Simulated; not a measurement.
# LaSi (Cmcm): from the first guess to the electronic structure

What volume does LaSi (Cmcm) take, and is it a metal or an insulator at this level? The pressure is brought towards zero step by step, and the electronic structure follows.

Program: an electronic-structure code. Level of theory: DFT PBE, scalar-relativistic, plane waves, PAW. These are calculated values, not measurements.

1 further run of the same task is left out (it didn't finish).

### 1 The starting structure

Symmetry: Cmcm, No. 63, orthorhombic system. The conventional cell has a = 4.605 Å, b = 13.452 Å, c = 6.646 Å, α = 90.00°, β = 90.00°, γ = 90.00°. Around La (site symmetry m2m) lie 6 Si at 3.17 to 3.23 Å. La (site symmetry m2m) has 8 Si at 3.15 to 3.24 Å and 5 La at 3.60 to 3.79 Å as nearest neighbours. Si (site symmetry m) is surrounded by 2 Si at 2.47 to 2.60 Å and 7 La at 3.15 to 3.24 Å.

Structure file:

```cif
data_structure
_symmetry_space_group_name_H-M 'P 1'
_symmetry_Int_Tables_number 1
_cell_length_a 7.1090
_cell_length_b 7.1090
_cell_length_c 6.6460
_cell_angle_alpha 90.000
_cell_angle_beta 90.000
_cell_angle_gamma 142.204
_cell_volume 205.84
loop_
_atom_site_label
_atom_site_type_symbol
_atom_site_fract_x
_atom_site_fract_y
_atom_site_fract_z
_atom_site_occupancy
La1 La 0.27498 0.72502 0.25000 1
La2 La 0.72502 0.27498 0.75000 1
La3 La 0.55148 0.44852 0.25000 1
La4 La 0.44852 0.55148 0.75000 1
Si1 Si 0.09132 0.90868 0.93613 1
Si2 Si 0.90868 0.09132 0.06387 1
Si3 Si 0.90868 0.09132 0.43613 1
Si4 Si 0.09132 0.90868 0.56387 1
```

### 2 Relaxing cell and atoms

Contents of input.yaml:

```yaml
crystal:
  lattice:
    - [2.3024591868, -6.7257934836, 0.0]
    - [2.3024591868, 6.7257934836, 0.0]
    - [0.0, 0.0, 6.64603379]
  atoms:
    - { symbol: La, position: [0.27498456, 0.72501544, 0.25] }
    - { symbol: La, position: [0.72501544, 0.27498456, 0.75] }
    - { symbol: La, position: [0.55148316, 0.44851684, 0.25] }
    - { symbol: La, position: [0.44851684, 0.55148316, 0.75] }
    - { symbol: Si, position: [0.09131635, 0.90868365, 0.93612731] }
    - { symbol: Si, position: [0.90868365, 0.09131635, 0.06387269] }
    - { symbol: Si, position: [0.90868365, 0.09131635, 0.43612731] }
    - { symbol: Si, position: [0.09131635, 0.90868365, 0.56387269] }
basis:
  ecutwfc: 420
  ecutrho_ratio: 4
kpoints:
  mp_grid: { grid: [8, 8, 4] }
hamiltonian:
  xc: pbe
scf:
  occupations: { method: gaussian, width: 0.05 }
output:
  forces: true
  stress: true
  eigenvalues: true
relax:
  f_tol: 0.01
  max_steps: 60
  cell: { stress_tol: 0.04 }
```

The run is started by

```console
dft run input.yaml --threads 4 --pin off --max-ram 8192MiB --backend cpu --events-out ev --progress --plain --runs-dir out
```

The program printed (excerpt; [...] marks lines left out):

```text
Warning: RAYON_NUM_THREADS=4 ignored (pool sized by the plan → 4); use --threads N
[...]
Pseudopotentials: kind: paw
Pseudopotential: La, paw, valence charge 11, recommended cutoff 420 eV (normal), La.paw
Pseudopotential: Si, paw, valence charge 4, recommended cutoff 420 eV (normal), Si.paw
Functional definition: PBE
[...]
Crystal: 8 atoms, lattice volume = 205.839 Å³
Basis set: ecut = 420 eV, 4031 PW (Γ), exchange–correlation on 96×96×90 points (8 copies of the dense FFT grid, shifted against one another)
Bands: 38, of which v1, the nominal top of the filled ones, is band 30 counted from 1 (29 counted from 0)
Symmetry: 8 space group operations
Space group: Cmcm (ITA 63), of the structure as read, at distance tolerance 5.9e-5 Å
k-points: 63 of 256
[...]
SCF iter   1: F=—  HF=-27549.628010 eV  |F-HF|=—  |Δ(HF+E_count)|=         —  Δρ=3.21e-3  dr2=8.62e-2  ethr=1.77e-3  ⟨swp⟩=7.5  Hψ=12745  notcnv=0
[...]
relax step   1: F+E_penalty+E_count = -27549.61653956 eV  Δ(F+E_penalty+E_count) = +0.000e0 eV  max|allowed force component| = 6.517e-2 eV/Å  Δτ_max = 0.0000 Å  P = -0.312 GPa  Ω = 205.839 Å³  (6 SCF iters, dr2 threshold 1.00e-7 eV, accepted)
[...]
relax step   4: F+E_penalty+E_count = -27549.61911325 eV  Δ(F+E_penalty+E_count) = -2.769e-5 eV  max|allowed force component| = 5.180e-3 eV/Å  Δτ_max = 0.0007 Å  P = +0.001 GPa  Ω = 204.998 Å³  energy of the carried Pulay correction = +5.860e-5 eV  (4 SCF iters, dr2 threshold 7.86e-9 eV, accepted)
[...]
  atom   3  La     0.00000000    -0.00020343     0.00000000
  atom   4  La     0.00000000     0.00020343     0.00000000
  atom   5  Si     0.00000000     0.00241594     0.00518400
  atom   6  Si     0.00000000    -0.00241594    -0.00518400
  atom   7  Si     0.00000000    -0.00241594     0.00518400
  atom   8  Si     0.00000000     0.00241594    -0.00518400
[...]
--- Stress (GPa, compression-positive) ---
        0.001840       0.000000       0.000000
        0.000000      -0.008348       0.000000
        0.000000       0.000000       0.008460
  P = ⅓ Tr σ = 0.0007 GPa (0.007 kbar)
--- Band table (eV; the first three rows and the last of 63) ---
[...]
--- Relaxed structure (4 steps of the walk, 4 accepted, 1 SCFs on fresh bases) ---
  F+E_penalty+E_count = -27549.61905564 eV   max|allowed force component| = 5.184e-3 eV/Å   (the final SCF, on the basis selected at the relaxed cell)
  cell:  # Å, volume = 204.9977 Å³
    - [2.293298832734434, -6.732190565652032, 0.0]
    - [2.293298832734434, 6.732190565652032, 0.0]
    - [0.0, 0.0, 6.638989898471607]
  atoms:
    - { symbol: La, position: [0.2752207988968293, 0.7247792011031706, 0.25] }
    - { symbol: La, position: [0.7247792011031706, 0.2752207988968293, 0.75] }
    - { symbol: La, position: [0.5513837945302122, 0.44861620546978775, 0.25] }
    - { symbol: La, position: [0.44861620546978775, 0.5513837945302122, 0.75] }
    - { symbol: Si, position: [0.09128282868843018, 0.9087171713115697, 0.9370757357743819] }
    - { symbol: Si, position: [0.9087171713115697, 0.09128282868843018, 0.06292426422561809] }
    - { symbol: Si, position: [0.9087171713115697, 0.09128282868843018, 0.43707573577438197] }
    - { symbol: Si, position: [0.09128282868843018, 0.9087171713115697, 0.562924264225618] }
```

Run time: 50 s. Hardware: 4 threads of Arm Neoverse V1, shared host; peak memory 0.86 GiB.

How the relaxation went:

```csv
step,energy from step 1 (meV/atom),largest force component (eV/Å),pressure (GPa),volume (Å³/atom)
1,0.0,0.065,-0.31,25.730
2,-0.1,0.031,0.41,25.493
3,-0.3,0.011,0.01,25.622
4,-0.3,0.005,0.00,25.625
5,-0.3,0.005,0.00,25.625
```

Step 1 is the start. Step 5 repeats the geometry before it on a plane-wave basis chosen anew for the final cell, which leaves the energy as it was.

This gives: volume 25.625 Å³/atom, pressure 0.00 GPa, no gap.

### 3 The cell, before and after

The cell before and after:

| cell as typed | before | after | change |
| --- | --- | --- | --- |
| a (Å) | 7.109 | 7.112 | 0 % |
| b (Å) | 7.109 | 7.112 | 0 % |
| c (Å) | 6.646 | 6.639 | -0.1 % |
| γ (°) | 142.20 | 142.38 | +0.17° |
| volume (Å³/atom) | 25.730 | 25.625 | -0.4 % |
| shortest distance (Å) | 2.474 | 2.484 | +0.4 % |
| space group | Cmcm | Cmcm | same |

### 4 The electronic structure

Contents of input.yaml:

```yaml
crystal:
  lattice:
    - [2.2932988327, -6.7321905657, 0.0]
    - [2.2932988327, 6.7321905657, 0.0]
    - [0.0, 0.0, 6.6389898985]
  atoms:
    - { symbol: La, position: [0.2752207989, 0.7247792011, 0.25] }
    - { symbol: La, position: [0.7247792011, 0.2752207989, 0.75] }
    - { symbol: La, position: [0.5513837945, 0.4486162055, 0.25] }
    - { symbol: La, position: [0.4486162055, 0.5513837945, 0.75] }
    - { symbol: Si, position: [0.0912828287, 0.9087171713, 0.9370757358] }
    - { symbol: Si, position: [0.9087171713, 0.0912828287, 0.0629242642] }
    - { symbol: Si, position: [0.9087171713, 0.0912828287, 0.4370757358] }
    - { symbol: Si, position: [0.0912828287, 0.9087171713, 0.5629242642] }
basis:
  ecutwfc: 420
  ecutrho_ratio: 4
kpoints:
  mp_grid: { grid: [8, 8, 4] }
  band_path:
    path:
      - [[0.0, 0.0, 0.0], [-0.5, 0.5, 0.0], [-0.27901005, 0.72098995, 0.0]]
      - [[0.27901005, 0.27901005, 0.0], [0.0, 0.0, 0.0], [0.0, 0.0, 0.5], [0.27901005, 0.27901005, 0.5]]
      - [[-0.27901005, 0.72098995, 0.5], [-0.5, 0.5, 0.5], [-0.5, 0.5, 0.0]]
      - [[0.0, 0.0, 0.0], [0.0, 0.5, 0.0], [0.0, 0.5, 0.5], [0.0, 0.0, 0.5], [-0.5, 0.5, 0.5]]
    npoints: 14
hamiltonian:
  xc: pbe
scf:
  occupations: { method: gaussian, width: 0.05 }
  n_extra_bands: 31
output:
  forces: true
  stress: true
  eigenvalues: true
  populations: true
  hubbard: { sites: [{ species: La, l: f }] }
  dos: { projected: true, de: 0.02, nscf_kmesh: { grid: [12, 12, 6] } }
  bader: true
  write_density: true
  write_potential: true
  elf: true
  volumetric_format: npy
```

The run is started by

```console
dft run input.yaml --threads 4 --pin off --max-ram 8192MiB --backend cpu --events-out ev --progress --plain --runs-dir out
```

The program printed:

```text
Warning: RAYON_NUM_THREADS=4 ignored (pool sized by the plan → 4); use --threads N
La: projections on atomic orbitals take those of the free atom [Kr 4d10] 4f0 5s2 5p6 5d1 6s2, of charge +0.00 (hamiltonian.pseudopotentials.projection_atoms); the dataset's partial waves leave at most 1.9e-5 of an orbital's norm unspanned inside its sphere
scf.n_extra_bands = 31 over 30 filled bands (N_el = 60.0): the run solves 61 bands
Engine: dft, aarch64-unknown-linux-gnu
[... 4 set-up lines as earlier in the session ...]
  parameter kappa = 0.804
  parameter beta = 0.06672455060314922
  exchange = pbe_x(kappa = kappa, mu = beta*pi^2/3)
  correlation = pbe_c(beta = beta)
Crystal: 8 atoms, lattice volume = 204.998 Å³
Basis set: ecut = 420 eV, 3987 PW (Γ), exchange–correlation on 96×96×90 points (8 copies of the dense FFT grid, shifted against one another)
Bands: 61, of which v1, the nominal top of the filled ones, is band 30 counted from 1 (29 counted from 0)
[... 2 set-up lines as earlier in the session ...]
k-points: 63 of 256
Non-local potential: La, projectors of the file, l = 0: 3, l = 1: 2, l = 2: 2, l = 3: 3
Non-local potential: Si, projectors of the file, l = 0: 2, l = 1: 2, l = 2: 2
PAW form: soft (Blöchl's): semilocal exchange-correlation on the pseudo side does not see the compensation charge
PAW one-centre angular grid: La, 590 points (default); XC on 64 Gauss nodes
PAW one-centre angular grid: Si, 110 points (default); XC on 64 Gauss nodes
Initial density: superposition of atomic densities (neutral atoms: chi_scale 0, normalization atom), corrected by the library's trained network
Initial wavefunctions: pseudopotential atomic-orbital guess
Functional: x = pbe(κ = 0.804, μ = 0.2195149727645171), c = pbe(β = 0.06672455060314922)
SCF iter   1: F=—  HF=-27549.630863 eV  |F-HF|=—  |Δ(HF+E_count)|=         —  Δρ=3.22e-3  dr2=8.44e-2  ethr=1.77e-3  ⟨swp⟩=6.1  Hψ=15885  notcnv=0  defer=84
preconditioner: auto → Kerker (q_TF=auto, 2.223 Å⁻¹)  [metal: Δε(μ)=0.012 eV  Ē_g=11.257 eV  σ=0.050 eV  W_gap=0.14  n_scr=44 (ndim 8)  ℏωp=18.7 eV  f_vac=0.000  D(μ)=7.78/eV (n_scr^D=52)]
SCF iter   2: F=—  HF=-27549.620515 eV  |F-HF|=—  |Δ(HF+E_count)|=   1.03e-2  Δρ=1.78e-3  dr2=1.98e-2  ethr=1.41e-4  ⟨swp⟩=1.5  Hψ=4555  notcnv=0  defer=1054
SCF iter   3: F=—  HF=-27549.619155 eV  |F-HF|=—  |Δ(HF+E_count)|=   1.36e-3  Δρ=4.11e-4  dr2=9.61e-4  ethr=3.30e-5  ⟨swp⟩=2.3  Hψ=3254  notcnv=0  defer=1054
SCF iter   4: F=—  HF=-27549.619088 eV  |F-HF|=—  |Δ(HF+E_count)|=   6.67e-5  Δρ=1.15e-4  dr2=5.14e-5  ethr=1.60e-6  ⟨swp⟩=2.1  Hψ=3903  notcnv=0  defer=1054
SCF iter   5: F=—  HF=-27549.619056 eV  |F-HF|=—  |Δ(HF+E_count)|=   3.29e-5  Δρ=2.66e-5  dr2=2.26e-6  ethr=8.56e-8  ⟨swp⟩=2.3  Hψ=3667  notcnv=0  defer=1062
SCF iter   6: F=-27549.619056 eV  HF=-27549.619056 eV  |F-HF|=4.22e-9  |Δ(HF+E_count)|=   9.03e-8  Δρ=7.08e-6  dr2=9.86e-8  ethr=1.67e-10  ⟨swp⟩=13.5  Hψ=30198  notcnv=0
SCF 1 converged in 6 iterations: F = -27549.619056 eV  dr2 = 9.86e-8
NSCF: frozen V_eff on 158 k-points
NSCF: frozen V_eff on 172 k-points
SCF converged after 6 iterations
Free energy (F): -27549.619056 eV
Harris-Foulkes:  -27549.619056 eV  (|F-HF|=4.22e-9)
Internal energy: -27549.609235 eV  (E = F + TS)
E sigma→0 (E₀):  -27549.614145 eV
Entropy (-TS):   -0.009821 eV (-1.228 meV/atom)
Fermi energy:    10.670899 eV
--- Per-component energies (eV) ---
  E_band       = -103.092310
  E_kinetic    = 931.346746
  E_local      = -1362.792099  (includes V_loc(G=0)·N_el)
  E_nonlocal   = 482.386685
  E_hartree    = 444.274181
  E_xc         = -780.544612
  E_vxc        = -780.546508  (∫ρ·V_xc dr)
  E_paw        = -23714.874027  (= ΣΔE_a)
  E_vpaw       = -262.040643  (= ΣTr[D̂ρ^β])
  E_aug_tail   = 0.000025  (compensation charges beyond the density's cutoff)
  E_ewald      = -3549.406135
  E_smearing   = -0.009821  (= −TS)
  E_closure    = 0.000000  (closes the sum)
  Σ components = -27549.619056   (vs F -27549.619056, Δ=0.00e0)
--- Forces (eV/Å), atoms counted from 1 ---
  atom   1  La     0.00000000     0.00020689     0.00000000
  atom   2  La     0.00000000    -0.00020689     0.00000000
  atom   3  La     0.00000000    -0.00012722     0.00000000
  atom   4  La     0.00000000     0.00012722     0.00000000
  atom   5  Si     0.00000000     0.00241911     0.00513125
  atom   6  Si     0.00000000    -0.00241911    -0.00513125
  atom   7  Si     0.00000000    -0.00241911     0.00513125
  atom   8  Si     0.00000000     0.00241911    -0.00513125
  max |Σ_I F_I| component: 4.16e-17 eV/Å
--- Stress (GPa, compression-positive) ---
        0.001801       0.000000       0.000000
        0.000000      -0.008307       0.000000
        0.000000       0.000000       0.008203
  P = ⅓ Tr σ = 0.0006 GPa (0.006 kbar)
--- Band table (eV; the first three rows and the last of 63) ---
  k-point 0: bands = ["-21.9010", "-21.8326", "-21.7332", "-21.6459", "-6.1699", "-6.1301", "-5.9675", "-5.6957", "-5.6771", "-5.5846", "-5.4756", "-5.3593", "-5.3474", "-5.2236", "-5.1211", "-5.0747", "1.0369", "3.1850", "4.0443", "5.5660", "6.6911", "6.8527", "8.5177", "8.6520", "8.8091", "9.1647", "9.4697", "9.8223", "9.8943", "10.5522", "10.8015", "11.2080", "11.4249", "11.7628", "11.9969", "12.0043", "12.1153", "12.1376", "12.2305", "12.4492", "12.5180", "12.6438", "12.6485", "12.6862", "12.7066", "12.7194", "12.7365", "12.8847", "12.9354", "12.9399", "13.0374", "13.0441", "13.0443", "13.0544", "13.0555", "13.0864", "13.1648", "13.2017", "13.2618", "13.2706", "13.2937"]
  k-point 1: bands = ["-21.8900", "-21.8417", "-21.7217", "-21.6599", "-6.1977", "-6.0359", "-5.9782", "-5.6708", "-5.5896", "-5.5785", "-5.4824", "-5.4033", "-5.3865", "-5.2685", "-5.1340", "-5.1242", "1.2760", "2.6966", "4.2382", "5.1242", "7.2391", "7.4382", "8.3630", "8.6192", "8.8272", "9.0050", "9.6580", "9.8468", "10.1081", "10.3502", "10.9457", "10.9701", "11.2875", "11.6073", "11.7163", "11.7824", "11.8618", "12.3347", "12.4126", "12.4346", "12.4980", "12.5815", "12.5838", "12.6798", "12.7017", "12.8086", "12.8243", "12.9171", "12.9249", "12.9355", "12.9901", "12.9940", "13.0504", "13.0685", "13.0769", "13.1381", "13.1836", "13.1845", "13.2503", "13.2516", "13.2793"]
  k-point 2: bands = ["-21.8648", "-21.8648", "-21.6921", "-21.6921", "-6.1503", "-6.1503", "-5.6650", "-5.6650", "-5.6133", "-5.6133", "-5.4473", "-5.4473", "-5.4286", "-5.4286", "-5.1316", "-5.1316", "1.9009", "1.9009", "4.5937", "4.5937", "8.1513", "8.1513", "8.3759", "8.3759", "8.5685", "8.5685", "9.7139", "9.7139", "10.2570", "10.2570", "11.0108", "11.0108", "11.3608", "11.3608", "11.7272", "11.7272", "12.0661", "12.0661", "12.1941", "12.1941", "12.5160", "12.5160", "12.6894", "12.6894", "12.8061", "12.8061", "12.8962", "12.8962", "12.9306", "12.9306", "12.9509", "12.9509", "13.0792", "13.0792", "13.0839", "13.0839", "13.2067", "13.2067", "13.2074", "13.2074", "13.4963"]
  k-point 62: bands = ["-21.8510", "-21.8510", "-21.7068", "-21.7068", "-5.8906", "-5.8906", "-5.7148", "-5.7148", "-5.6725", "-5.6725", "-5.5032", "-5.5032", "-5.3830", "-5.3830", "-5.3102", "-5.3102", "2.0271", "2.0271", "4.4255", "4.4255", "8.2275", "8.2275", "8.3091", "8.3091", "8.6939", "8.6939", "9.9747", "9.9747", "9.9810", "9.9810", "10.1971", "10.1971", "11.5280", "11.5280", "12.2154", "12.2154", "12.3870", "12.3870", "12.4856", "12.4856", "12.5349", "12.5349", "12.7152", "12.7152", "12.7514", "12.7514", "12.8949", "12.8949", "12.9477", "12.9477", "12.9736", "12.9736", "13.0703", "13.0703", "13.1025", "13.1025", "13.1862", "13.1862", "13.2171", "13.2171", "13.4207"]
--- Löwdin populations: 8 sites ---
  site symbol       q [e]
     0     La     10.7973
     1     La     10.7973
     2     La     10.8503
     3     La     10.8503
     4     Si      4.1249
     5     Si      4.1249
     6     Si      4.1249
     7     Si      4.1249
  spilling = 0.003421 (of n_electrons = 60.000000)
--- Bader charges: 8 sites ---
  site symbol  charge [e]  shift [e]
     0     La      1.1195     0.0000
     1     La      1.1195     0.0000
     2     La      1.1229     0.0000
     3     La      1.1229     0.0000
     4     Si     -1.1212     0.0000
     5     Si     -1.1212     0.0000
     6     Si     -1.1212     0.0000
     7     Si     -1.1211     0.0000
  estimated error of the sums over rays = 6.3e-4 e
--- Occupation matrices: 4 shells (Löwdin-built; ε = 2.00e-2, provisional) ---
  La0 f_4F: site group C2v (mm2)
  La0 f_4F -      Tr n = 0.0750  λ = 0.005 0.007 0.008 0.010 0.013 0.014 0.018  [7× z3 0.14 A1(0.29)]
  La1 f_4F: site group C2v (mm2)
  La1 f_4F -      Tr n = 0.0750  λ = 0.005 0.007 0.008 0.010 0.013 0.014 0.018  [7× z3 0.14 A1(0.29)]
  La2 f_4F: site group C2v (mm2)
  La2 f_4F -      Tr n = 0.0947  λ = 0.005 0.010 0.012 0.013 0.014 0.019 0.021  [7× z3 0.14 A1(0.29)]
  La3 f_4F: site group C2v (mm2)
  La3 f_4F -      Tr n = 0.0947  λ = 0.005 0.010 0.012 0.013 0.014 0.019 0.021  [7× z3 0.14 A1(0.29)]
  Tr n, λ and their labels are of the run-group-symmetrised matrices; stabiliser: 16 of 16 elements of G0×{1,Θ} (closed), max defect 2.1e-17 at τ = 4.2e-3
```

It took 67 s on 4 threads of Arm Neoverse V1, shared host; peak memory 1.5 GiB.

In short: volume 25.625 Å³/atom, pressure 0.00 GPa, a metal on this mesh.

From the band file, the three levels under and over the Fermi level at the path's corners (eV, zero at the Fermi level):

```csv
point,filled,empty
Γ,-0.85 -0.78 -0.12,0.13 0.54 0.75
Y,-1.65 -1.64 -0.78,0.18 0.42 0.53
C0,-1.32 -0.77 -0.64,0.30 0.54 0.69
Σ0,-1.32 -0.77 -0.64,0.30 0.54 0.69
Z,-0.96 -0.41 -0.41,0.34 0.34 0.69
A0,-1.53 -0.34 -0.34,0.57 0.57 1.07
E0,-1.53 -0.34 -0.34,0.57 0.57 1.07
T,-0.69 -0.47 -0.47,0.86 0.86 1.54
S,-0.71 -0.38 -0.11,0.55 0.62 1.36
R,-1.69 -0.22 -0.22,0.63 0.63 1.13
```

Bands that cross the Fermi level on the path (counted from 0), with the number of crossings: 28: 4, 29: 11, 30: 5, 31: 3.

Counts of states by energy window, in eV from the Fermi level:

```csv
from,to,total,La 4f,La 5d,Si 3p,Si 3s
-7,-6,1.60,0.02,0.25,0.30,0.89
-6,-5,1.53,0.02,0.31,0.31,0.77
-5,-4,0.57,0.01,0.13,0.10,0.32
-4,-3,1.98,0.02,0.36,1.17,0.06
-3,-2,5.74,0.10,1.57,3.30,0.15
-2,-1,7.30,0.22,2.62,3.82,0.16
-1,0,4.54,0.23,2.84,1.04,0.06
0,1,5.44,0.73,3.42,0.75,0.07
1,2,15.76,10.14,3.70,0.91,0.21
```

Below -7 eV the file holds 4.3 more states, down to its end at -10 eV.

Axes a, b and c in the maps are those of this run's conventional cell (a, b, c = 4.587, 13.464, 6.639 Å).

Density in a lattice plane of the grid's cell (edges 13.46 and 6.64 Å, at 0.000 of the third edge), which holds La and Si.

Ten even steps from ' ' (0.06 e/Å³) to '@' (1.64 e/Å³):
```
........  ..--==..      ..==--          ....  ..
          ++@@@@##    ..%%@@@@==          ..::..
          ++@@@@##    ..%%@@@@==          ..::..
........  ..--==..      ..==--          ....  ..
..::......                              ......::
....  ....          --==..      ..==--..  ......
  ..::..          ==@@@@%%..    ##@@@@++        
  ..::..          ==@@@@%%..    ##@@@@++        
....  ....          --==..      ..==--..  ......
..::......                              ......::
```
Columns run along the first of these edges and rows up along the second, over one cell in 24 and 10 even steps from the bottom left corner. Atoms in the plane (fractional): La at (0.72, 0.25), La at (0.28, 0.75), La at (0.45, 0.25), La at (0.55, 0.75), Si at (0.91, 0.94), Si at (0.09, 0.06), Si at (0.09, 0.44), Si at (0.91, 0.56).

ELF in the same plane.

Values, 6 rows by 12 columns:
```
0.42 0.49 0.19 0.77 0.77 0.13 0.83 0.79 0.14 0.39 0.61 0.59
0.42 0.49 0.19 0.77 0.77 0.13 0.83 0.79 0.14 0.39 0.61 0.59
0.78 0.35 0.81 0.12 0.11 0.15 0.06 0.15 0.11 0.12 0.81 0.35
0.42 0.59 0.61 0.39 0.14 0.79 0.83 0.13 0.77 0.77 0.19 0.49
0.42 0.59 0.61 0.39 0.14 0.79 0.83 0.13 0.77 0.77 0.19 0.49
0.78 0.35 0.81 0.12 0.11 0.15 0.06 0.15 0.11 0.12 0.81 0.35
```
Columns run along the first of these edges and rows up along the second, over one cell in 12 and 6 even steps from the bottom left corner. Atoms in the plane (fractional): La at (0.72, 0.25), La at (0.28, 0.75), La at (0.45, 0.25), La at (0.55, 0.75), Si at (0.91, 0.94), Si at (0.09, 0.06), Si at (0.09, 0.44), Si at (0.91, 0.56).

Both are smooth fields of the valence electrons: close to the nuclei they are not physical.

Maxima of ELF outside the ion cores: 0.87 beside Si, off the lines to its neighbours, 1.0 Å from Si; 0.80 on the Si–Si line, 1.1 Å from Si.

### 5 Summary of results

```
                     quantity                                                                       value
                  space group                                                               Cmcm (No. 63)
            conventional cell  a = 4.587 Å, b = 13.464 Å, c = 6.639 Å, α = 90.00°, β = 90.00°, γ = 90.00°
                       volume                                                              25.625 Å³/atom
                     pressure                                                                    0.00 GPa
                          gap                                                                none (metal)
    states at the Fermi level     about 5.3 (mean within 0.5 eV; 7.2 at the level itself) per eV per cell
                Bader charges                                                        La +1.12; Si -1.12 e
highest ELF outside the cores                                                   0.87, about 1.0 Å from Si
```

**Reading.** From the first run shown, the volume went from 25.73 to 25.62 Å³/atom (-0.4 %) in one relaxation, where the pressure is zero within 0.01 GPa. It comes out metallic; the largest share of the states at the Fermi level is La 5d (68 % of the projected weight). La gives up the most charge, +1.12 e by Bader's partition.
